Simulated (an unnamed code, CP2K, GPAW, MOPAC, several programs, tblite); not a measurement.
# GaO₂H (Pmn2_1) from semi-empirical methods to plane-wave DFT

GaO₂H (Pmn2_1) from a database structure, relaxed with r2SCAN in the unnamed code, was computed with several methods. The symmetry is Pmn2_1 (No. 31, orthorhombic); conventional cell a = 2.958 Å, b = 4.346 Å, c = 4.905 Å, 7.88 Å³ an atom. Around Ga lie 6 O at 1.93–2.13 Å; around H lie 2 O at 1.01–1.57 Å; around O lie 1 H at 1.01 Å and 3 Ga at 2.04–2.13 Å; around O lie 1 H at 1.57 Å and 3 Ga at 1.93–1.94 Å. The values are computed, spin-unpolarised, and not measurements.

Space group Pmn2_1 (No. 31). a = 2.958 Å, b = 4.346 Å, c = 4.905 Å, α = 90.00°, β = 90.00°, γ = 90.00°
```json
{"atom": "Ga", "site": "2a", "symmetry": "m..", "x": "0.5000", "y": "0.2217", "z": "0.5014"}
{"atom": "H", "site": "2a", "symmetry": "m..", "x": "0.5000", "y": "0.3116", "z": "0.0198"}
{"atom": "O", "site": "2a", "symmetry": "m..", "x": "0.0000", "y": "0.5017", "z": "0.6434"}
{"atom": "O", "site": "2a", "symmetry": "m..", "x": "0.0000", "y": "0.9932", "z": "0.3487"}
```

Gaps and times are for a single point on this cell; volume and bulk modulus come from each method's own relaxation or energy curve at fixed shape, which is too stiff where a cell has free coordinates or axes. Times are rough, from shared hosts (Arm Neoverse V2), and each method has its own mesh and cell size. A double dagger marks a value from a curve with shape and coordinates held. PM6 (MOPAC), PM7 (MOPAC), GFN1-xTB (tblite), GFN2-xTB (tblite) treat a cluster of cells at its zone centre, which samples few k points: where these miss a band edge, the gap comes out too large for that reason alone. Gaps from k meshes are read at a limited set of points (mesh, symmetry points, PBE's band edges), so each method's own least gap may be somewhat smaller. xTB and the PM methods were fitted mostly to molecules, and can miss a solid's gap by electronvolts. Minimal bases can be far off for gaps. GLLB-SC's gap includes the derivative discontinuity. d marks a direct gap, i an indirect one (no mark: not told apart), a dash a value that wasn't computed or didn't pass its checks.

```
                          method              kind  gap (eV)  own volume (Å³/atom)  bulk modulus (GPa)  atoms computed  processor time
light PBE (260 eV, its own mesh)  light plane-wave    3.21 i                     –                   –               8           1.6 s
                     PM6 (MOPAC)    semi-empirical      4.81                     –                   –              96               –
               GFN1-xTB (tblite)     tight binding      2.29                 8.35‡                144‡              96               –
               GFN2-xTB (tblite)     tight binding      1.35                 8.04‡                155‡              96               –
                     PM7 (MOPAC)    semi-empirical      3.67                 7.64‡                333‡              96               –
                  PBE/SZV (CP2K)       small basis    2.87 i                     –                   –               8               –
                             PBE         semilocal    3.41 i                  8.24                187‡               8            14 s
                  GLLB-SC (GPAW)   model potential      5.50                     –                   –               8               –
                          r2SCAN         semilocal    4.09 i                  7.88                218‡               8            34 s
                 PBE/DZVP (CP2K)       small basis    3.37 i                 8.30‡                190‡               8               –
```

Against r2SCAN (4.09 eV) the nearest gap at the points sampled is that of PM7 (MOPAC) (-0.42 eV) and the farthest that of GFN2-xTB (tblite) (-2.74 eV). r2SCAN is only a yardstick of convenience: semilocal gaps usually lie below measured ones, which GLLB-SC and hybrids aim to mend.

Volumes against r2SCAN's: PBE +4.5 %.

The runs are scalar-relativistic, without spin-orbit coupling.
